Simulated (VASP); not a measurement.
Wanted: the native input for a VASP 6.6.1 run.

| Quantity | Value |
| --- | --- |
| Task | single point |
| Functional | PBE |
| Potentials or basis | VASP PAW PBE potentials, release 64 (Zn, Ni, C) |
| Cutoff | 520 eV |
| k mesh | 7 × 7 × 7 |
| Occupations | fermi-dirac, width 0.05 eV |
| Spin | collinear spin, ferromagnetic start |
| Starting moments | [0.0, 1.0, 1.0, 1.0, 0.0] μB |
| Further INCAR settings | ALGO = Normal; EDIFF = 1e-07; NBANDS = 35 |

The structure of ZnNi3C lies in POSCAR:

```
ZnNi3C
1.0
    3.7662530000      0.0000000000      0.0000000000
    0.0000000000      3.7662530000      0.0000000000
    0.0000000000      0.0000000000      3.7662530000
Zn Ni C
1 3 1
Direct
   -0.0030600000      0.0070100000      0.0036650000
    0.5108500000      0.0120390000      0.5142040000
    0.5176670000      0.4998640000     -0.0059710000
    0.0074880000      0.4945200000      0.5239250000
    0.5007190000      0.5106630000      0.4940360000
```

The cell comes from a database or a generator and needn't be the stable form of this composition.

The cell isn't the ideal one: atoms moved at random, drawn with an rms of 0.05 Å.

These files were run (other wordings do the same):

INCAR

```
SYSTEM = ZnNi3C
PREC = Accurate
ENCUT = 520
EDIFF = 1E-7
ISMEAR = -1
SIGMA = 0.05
LREAL = .FALSE.
LASPH = .TRUE.
NELM = 120
ALGO = Normal
ISIF = 2
LWAVE = .FALSE.
LCHARG = .FALSE.
ISPIN = 2
MAGMOM = 0 1 1 1 0
LORBIT = 11
LMAXMIX = 4
GGA = PE
NBANDS = 35
```

KPOINTS

```
Automatic mesh
0
G
  7 7 7
  0 0 0
```

Potentials or basis: VASP PAW PBE potentials, release 64 (Zn, Ni, C).

Command:

```console
$ cat potpaw_PBE.64/Zn/POTCAR potpaw_PBE.64/Ni/POTCAR potpaw_PBE.64/C/POTCAR > POTCAR
$ mpirun -np 1 vasp_std > vasp.out
```

It gave:

```
Pressure                                              : 1.5 GPa
Largest force                                         : 0.583 eV/Å
Band gap on the k mesh                                : none (metal or under the smearing width)
Net moment                                            : 0.00 μB per cell
Valence electrons inside the program's atomic spheres : Zn 10.76; Ni 9.50; C 2.43
```

It took 6.1 min on 1 thread of Intel(R) Xeon(R) Platinum 8559C (Emerald Rapids) (shared host), peak memory 0.53 GiB.
